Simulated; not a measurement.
# RbBr: stiffness from a series of strains

```xyz
2
Lattice="0.0000 3.4275 3.4275 3.4275 0.0000 3.4275 3.4275 3.4275 0.0000" Properties=species:S:1:pos:R:3 pbc="T T T"
Rb    0.0000    0.0000    0.0000
Br    3.4275    3.4275    3.4275
```

Atom numbers follow the list: Rb1, Br2.

The cell is COD entry 1010048, as deposited and not checked against the literature; nothing was relaxed. It is an old determination, and later ones may differ.

Computed with an electronic-structure code, DFT, PBEsol, all-electron LAPW, scalar-relativistic.

Numerical set-up: a Γ-centred 7×7×7 k mesh, Fermi–Dirac smearing of 0.03 eV, basis error target 1 meV/atom, no spin polarisation.

The strain is applied along the Cartesian axes of the cell as listed (the other components stay zero). Fractional coordinates are held (clamped ions).

σ is the change of stress from the unstrained cell, whose pressure is -0.06 GPa (positive in compression); in σ tension is positive, so slopes are stress–strain coefficients at that pressure.

Only quantities that a quadratic follows smoothly over the whole series are listed; rougher ones are left out.

```
    εzz  σzz (GPa)  σxx (GPa)
-0.0200      -0.76      -0.08
-0.0100      -0.35      -0.04
 0.0000       0.00       0.00
 0.0200       0.56       0.08
```

(1) Fit the series and read off the stiffness at zero strain.

(2) One run, at εzz = 0.0100, is withheld. Predict its row.

Results:

(1) Least-squares fits y = p0 + p1 x + p2 x² to the rows give σzz (GPa): p1 = 33, p2 = -250; σxx (GPa): p1 = 4, p2 = 6.5e-14. So C11 = 33 GPa and C12 = 4 GPa, which gives B = (C11 + 2 C12)/3 = 14 GPa.

(2) The fits give 0.31, 0.04; the run gave 0.30, 0.04.

Run times: 5 timed runs behind this (inputs of 2 atoms) needed 6.8 to 11 s of wall time each (median 9.5 s), on one thread of Arm Neoverse V2 or Intel Xeon 6975P-C (Granite Rapids). Launch command: `dft run input.yaml --threads 1 --pin off --max-ram 3072MiB --backend cpu --events-out ev --progress --plain --runs-dir out`. The hosts were shared, so the times are rough. The program was a development build.
